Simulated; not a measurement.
All numbers below come from DFT PBE, scalar-relativistic, plane waves, PAW. All cells share a 420 eV cutoff and Γ-centred k meshes spaced at most about 0.3 Å⁻¹ (about 0.25 or finer for metals, 2π included). No spin polarisation.

Each guess is relaxed in cell and atoms at zero pressure, on a coarse mesh first where it starts far from rest and then on a converged one. The steps can't lower the symmetry of the start, but it can rise. Energies are static (0 K, no zero-point motion).

Two unrelaxed guesses for Ti3AlC2:

Guess 1.

```yaml
crystal:
  lattice:
    - [-2.47085, 2.47085, 4.22886]
    - [2.47085, -2.47085, 4.22886]
    - [2.47085, 2.47085, -4.22886]
  atoms:
    - { symbol: Ti, position: [0.50000, 0.00000, 0.50000] }
    - { symbol: Ti, position: [0.00000, 0.50000, 0.50000] }
    - { symbol: Ti, position: [0.50000, 0.50000, 0.00000] }
    - { symbol: Al, position: [0.00000, 0.00000, 0.00000] }
    - { symbol: C, position: [0.32262, 0.32262, 0.00000] }
    - { symbol: C, position: [0.67738, 0.67738, 0.00000] }
```

Guess 2.

```yaml
crystal:
  lattice:
    - [2.83435, 1.63642, 3.52341]
    - [-2.83435, 1.63642, 3.52341]
    - [0.00000, -3.27283, 3.52341]
  atoms:
    - { symbol: Ti, position: [0.50000, 0.50000, 0.00000] }
    - { symbol: Ti, position: [0.00000, 0.50000, 0.50000] }
    - { symbol: Ti, position: [0.50000, 0.00000, 0.50000] }
    - { symbol: Al, position: [0.50000, 0.50000, 0.50000] }
    - { symbol: C, position: [0.91141, 0.91141, 0.91141] }
    - { symbol: C, position: [0.08859, 0.08859, 0.08859] }
```

Question: Do they relax into the same structure? If not, which is lower?

Answer: No. Guess 2 ends lower, by 0.61 eV/atom. Guess 1: I4/mmm at 17.2 Å³/atom → I4/mmm at 17.2 Å³/atom; Guess 2: R-3m at 16.3 Å³/atom → R-3m at 16.4 Å³/atom. Counting C atoms around Al and Ti (those within 1.25 times the shortest such distance or 1.15 times the sum of covalent radii; the shortest distance is added where it is long for a bond; a slash parts the counts of unlike sites), the end of guess 1 has Ti 2/8 from 3.2 Å, Al 2 and the end of guess 2 has Ti 4, Al 6 from 3.3 Å. The end of guess 2 holds C–C pairs (shortest 1.39 Å); in the end of guess 1 the shortest C–C distance is 3.66 Å. End of guess 1. Conventional cell: a = 5.177 Å, c = 7.686 Å. Ti on a site of symmetry mmm has 2 Al at 2.59 Å and 2 Ti at 2.59 Å; around Al lie 2 C at 1.89 Å and 4 Ti at 2.59 Å; C is surrounded by 1 Al at 1.89 Å and 1 Ti at 1.95 Å; 1 more site not described. End of guess 2. Conventional cell: a = 4.718 Å, c = 15.329 Å. Around Ti lie 4 Ti at 2.36 Å, 4 C at 2.46 Å and 2 Al at 2.90 Å; around Al lie 6 Ti at 2.90 Å and 6 C at 3.30 Å; C has 1 C at 1.39 Å, 6 Ti at 2.46 Å and 3 Al at 3.30 Å.

Ends held by symmetry can be saddle points. Neither end is the lowest form computed: that has the MAX phase (312) type, space group P6_3/mmc (No. 194), is reached from a cell as deposited in COD and lies 1.68 eV/atom below the better end. Even the lowest of the cells shown lies +0.90 eV/atom against the elements. Some structure types and database cells were kept out of the candidates from the start, so a known form may be missing.
